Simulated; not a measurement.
**CaHCl: equation of state with PBE**

The system is CaHCl.

```xyz
6
Lattice="3.8510 0.0000 0.0000 0.0000 3.8510 0.0000 0.0000 0.0000 6.8610" Properties=species:S:1:pos:R:3 pbc="T T T"
Ca    1.9255    0.0000    5.8593
Ca    0.0000    1.9255    1.0017
Cl    1.9255    0.0000    2.0926
Cl    0.0000    1.9255    4.7684
H     1.9255    1.9255    0.0000
H     0.0000    0.0000    0.0000
```

* Program: an electronic-structure code
* Task: equation of state
* Functional: PBE
* Potentials or basis: built-in PAW
* Cutoff: 420 eV
* Density cutoff: 1680 eV
* k mesh: 7 × 7 × 4
* Occupations: fermi-dirac, width 0.05 eV
* Spin: no spin polarisation

| Item | Value |
| --- | --- |
| Equilibrium volume | 18.53 Å³/atom (rough: see the caveat) |
| Bulk modulus at fixed shape and positions | 38 GPa (rough) |

Energy against volume, from the lowest point:
```csv
volume (Å³/atom),energy (meV/atom)
15.941,52.93
16.280,38.04
16.619,25.88
16.958,16.21
17.298,8.81
17.637,3.46
17.976,0.00
```

All runs of the series together: 17 s on 2 threads of Arm Neoverse V1 (shared host).

Caveat: the minimum lies near or beyond the end of the volumes run; the cell was scaled at fixed shape and fractional positions, which overstates the stiffness of a crystal with free parameters, most of all of layers and chains.
